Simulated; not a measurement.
SnS: random displacements

Computed with an electronic-structure code, DFT PBEsol, scalar-relativistic, plane waves, PAW. Cutoff 420 eV, Γ-centred 4×8×6 k-points, Gaussian smearing of 0.05 eV. No spin polarisation. Energies are free energies at this smearing, counted from the undisturbed cell; pressure is positive in compression.

Zero of the scan (relaxed at this level):

```xyz
8
Lattice="11.0968 0.0000 0.0000 0.0000 3.9844 0.0000 0.0000 0.0000 4.2315" Properties=species:S:1:pos:R:3 pbc="T T T"
Sn    1.3158    0.9961    0.4662
Sn    4.2326    2.9883    2.5820
Sn    6.8642    0.9961    1.6496
Sn    9.7809    2.9883    3.7654
S     9.4694    0.9961    2.0089
S     7.1758    2.9883    4.1247
S     3.9210    0.9961    0.1068
S     1.6274    2.9883    2.2226
```

The atoms are displaced (Å, in the unstrained cell):

```
atom ux uy uz
 Sn1  -0.072  -0.123  -0.049
 Sn2  -0.481  -0.222  -0.311
 Sn3  -0.404  -0.377   0.414
 Sn4   0.436   0.500  -0.320
  S5   0.486   0.268  -0.102
  S6   0.147   0.278  -0.053
  S7  -0.024  -0.213   0.312
  S8  -0.087  -0.111   0.109
```

Strain (Voigt, engineering shear): (-0.0021, 0.0115, -0.0149, 0.0181, -0.0376, 0.0053).

(1) What are the energy change, the stress and the forces?

## Answers

(1) ΔE = 316.0 meV/atom; stress (xx, yy, zz, yz, xz, xy; compression positive) (12.94, 3.87, 2.36, -1.94, 2.29, 0.92) GPa; gap on the mesh 0.35 eV.
```tsv
atom	Fx (eV/Å)	Fy	Fz
Sn1	0.52	0.71	0.53
Sn2	4.65	-0.20	0.23
Sn3	0.65	0.42	-0.36
Sn4	-2.07	-2.03	1.12
S5	-0.85	1.08	-1.15
S6	0.46	-0.46	0.42
S7	-0.29	0.29	-0.61
S8	-3.07	0.21	-0.18
```

Cost: 1 run of about 0.53 core-minutes, on AMD EPYC 9R45 (Zen 5) (shared hosts).